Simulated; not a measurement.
YbAs, 2 atoms in the cell. Symmetry: Fm-3m, No. 225, cubic system. The conventional cell has a = 5.698 Å, b = 5.698 Å, c = 5.698 Å, α = 90.00°, β = 90.00°, γ = 90.00°. Around Yb (site symmetry m-3m) lie 6 As at 2.85 Å. As (site symmetry m-3m) has 6 Yb at 2.85 Å as nearest neighbours. 

| Property | Result |
| --- | --- |
| Program | unnamed code |
| Task | phonons |
| Functional | LDA |
| Potentials or basis | all-electron LAPW, scalar-relativistic |
| Cutoff | 287 eV (chosen from the basis error) |
| Basis error allowed | 0.001 eV/atom |
| k mesh | 6 × 6 × 6 |
| Occupations | fermi-dirac, width 0.05 eV |
| Spin | collinear spin, ferromagnetic start |
| Starting moments | [1.0, 0.0] μB |

Potentials or basis: all-electron LAPW, scalar-relativistic.

Run with:

```console
$ dft run input.yaml --threads 2 --pin off --max-ram 6144MiB --backend cpu --events-out ev --progress --plain --runs-dir out
```

Hardware: 2 threads of Arm Neoverse V1 (shared host).

Problem. Estimate the wall time of this run.

Solution. Run time: 64 s on 2 threads of Arm Neoverse V1, with other jobs on the host, peak memory 0.46 GiB. Counts: scf iterations 20, plane waves 531, k points 16, bands 39.
